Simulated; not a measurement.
LiC6: competing structures

All numbers below come from an electronic-structure code, DFT PBE, scalar-relativistic, plane waves, PAW. Settings: cutoff 420 eV, Γ-centred meshes no coarser than 0.19 Å⁻¹ for metals and 0.3 Å⁻¹ for insulators (2π included), Gaussian smearing.

Temperature and zero-point effects are left out. The comparison covers the computed candidates alone. The k mesh leaves about 4 meV/atom of noise in metals. No run is spin-polarised.

| # | started from | space group | atoms | V (Å³/atom) | ΔE (meV/atom) | gap on mesh (eV) |
| --- | --- | --- | --- | --- | --- | --- |
| 1 | database cell | P6/mmm (No. 191) | 7 | 8.7 | 0 | 0.00 |
| 2 | sites of a reported CaB6 cell | Pm-3m (No. 221) | 7 | 8.0 | 2100 | 0.00 |

The lowest structure: Space group P6/mmm (No. 191), hexagonal, a = 4.324 Å, c = 3.753 Å. Li is coordinated by 12 C at 2.37 Å; around C lie 3 C at 1.44 Å. Its energy against the elements is -0.01 eV/atom. Energies over the elements count from the lowest elemental structures computed at the same level, with no empirical corrections.

```
Li C
1.0
     4.32376    0.00000    0.00000
    -2.16188    3.74449    0.00000
     0.00000    0.00000    3.75254
Li C
1 6
Cartesian
  0.0000 0.0000 0.0000
  -0.7212 1.2491 1.8763
  1.4407 2.4954 1.8763
  1.4424 0.0000 1.8763
  -1.4407 2.4954 1.8763
  0.7212 1.2491 1.8763
  2.8814 0.0000 1.8763
```

The second: Space group Pm-3m (No. 221), cubic, a = 3.822 Å. Li has 24 C at 2.79 Å; around C lie 1 C at 1.34 Å and 4 C at 1.75 Å.

Timing: 7 of the runs behind this needed 2.5 to 64 s of wall time each (median 11 s), on 1 to 2 threads of AMD EPYC 9R45 (Zen 5) or Intel Xeon Platinum 8488C (Sapphire Rapids), where recorded. Launch command of the longest: `dft run input.yaml --threads 1 --pin off --max-ram 2560MiB --backend cpu --events-out ev --progress --plain --runs-dir out`. Some hosts were shared, so the times are rough. The program was a development build.
